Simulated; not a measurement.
Crystal: BiAu.

```
Bi Au
1.0
     2.22316   -2.20095    0.00000
     2.22316    2.20095    0.00000
    -0.16568    0.00000    5.70356
Bi Au
1 1
Cartesian
  -0.0828 0.0000 2.8518
  0.0000 0.0000 0.0000
```

The cell comes from a database or a generator and needn't be the stable form of this composition.

Base run:

| Property | Result |
| --- | --- |
| Program | unnamed code |
| Functional | RPBE |
| Potentials or basis | all-electron LAPW, scalar-relativistic |
| Cutoff | 255 eV (chosen from the basis error) |
| Basis error allowed | 0.001 eV/atom |
| k mesh | 9 × 9 × 5 |
| Occupations | fermi-dirac, width 0.05 eV |
| Spin | no spin polarisation |

Its results: pressure 2.2 GPa.

Question: After a change of settings the same cell gave: pressure -3.6 GPa. Which change was it?
A. functional from RPBE to BLYP
B. functional from RPBE to PBEsol
C. functional from RPBE to PBE
D. functional from RPBE to revPBE

Answer: B.

PBEsol binds more tightly than RPBE, so the same cell stands under less pressure.

Cost: 6 timed runs behind this (inputs of 2 atoms) took 71 to 73 s of wall time each (median 71 s), on one thread of Arm Neoverse V1. Among them: PBE band structure, 71 s; BLYP band structure, 73 s. Each time covers all that its run computed. The hosts were shared with other jobs. The program was a development build.
